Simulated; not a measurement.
CrN:

```xyz
4
Lattice="2.9323 0.0000 0.0000 0.0000 2.9323 0.0000 0.0000 0.0000 4.1347" Properties=species:S:1:pos:R:3 pbc="T T T"
Cr    1.4662    0.0000    1.1159
Cr    0.0000    1.4662    3.0188
N     0.0000    1.4662    0.9716
N     1.4662    0.0000    3.1630
```

The cell is a database's computed one.

Base run:

* Program: an electronic-structure code
* Functional: PBEsol
* Potentials or basis: built-in PAW
* Cutoff: 420 eV (not typed: the program's choice for these potentials)
* k mesh: 9 × 9 × 7
* Occupations: fermi-dirac, width 0.05 eV
* Spin: no spin polarisation

Its results: band gap on the k mesh none (metal or under the smearing width); pressure -30.5 GPa; largest force 0.713 eV/Å.

The run is repeated on the same cell with these changes: spin from no spin polarisation to collinear spin, random start. What comes out?

Band gap on the k mesh none (metal or under the smearing width); pressure -14.3 GPa; net moment 0.00 μB per cell; site moments Cr -1.93, +1.93; N -0.02, +0.02 μB; largest force 0.314 eV/Å.

Caveats: the PAW data sets come from PBE, with cores solved anew for the run's functional, which leaves a small shift of forces and pressure; the pressure on the cell as given is tens of GPa (some runs).

Of two timed runs behind this (PBEsol single point; inputs of 4 atoms), the shorter took 2.2 s of wall time and the longer 12 s, on 2 threads of Arm Neoverse V1. Launch command: `dft run input.yaml --threads 2 --pin off --max-ram 5632MiB --backend cpu --events-out ev --progress --plain --runs-dir out`. The hosts were shared, and the program was a development build.
